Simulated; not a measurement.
**SnS: the effect of exact exchange**

Crystal: SnS.

```
CELL_PARAMETERS angstrom
0.00000 3.26514 3.26514
3.26514 0.00000 3.26514
3.26514 3.26514 0.00000
ATOMIC_POSITIONS crystal
Sn 0.00000 0.00000 0.00000
S 0.25000 0.25000 0.25000
```

Measurements of this composition are mostly on another form, of space group No. 62.

Alike in all runs:

| Quantity | Value |
| --- | --- |
| Program | unnamed code |
| Task | single point |
| Functional | HSE(alpha, omega) |
| Potentials or basis | all-electron PAW datasets made for the crystal |
| Cutoff | 270 eV (chosen from the basis error) |
| k mesh | 4 × 4 × 4 |
| Occupations | fermi-dirac, width 0.05 eV |
| Spin | no spin polarisation |

```tsv
exact exchange	gap on the mesh (eV)	pressure (GPa)
0.05	0.26	-0.3
0.1	0.33	-0.4
0.15	0.41	-0.5
0.2	0.49	-0.6
0.25	0.57	-0.7
0.3	0.66	-0.8
0.4	0.84	-1.0
0.5	?	?
```

Problem. What does the run with exact exchange 0.5 give?

Solution. gap on the mesh 1.03 eV; pressure -1.2 GPa.

Worked out: A parabola through the other rows of the gap on the mesh, of slope 2.01 eV per unit of exact exchange there, extrapolates to 1.04 eV, against the run's 1.03. A straight line through the other rows of the pressure, of slope -2 GPa per unit of exact exchange, extrapolates to -1.2 GPa, against the run's -1.2.

Caveats: spin-orbit coupling is left out, which moves the levels of the heavy elements.

A k mesh can miss the band edges.

Runs at the PBE level aren't shown here.

Run times: 8 timed runs behind this (HSE(alpha single point; inputs of 2 atoms) took 36 to 49 s of wall time each (median 43 s), on one thread of Arm Neoverse V2. Launch command: `dft run input.yaml --threads 1 --pin off --max-ram 3072MiB --backend cpu --events-out ev --progress --plain --runs-dir out`. The hosts were shared, so the times are rough. The program was a development build.
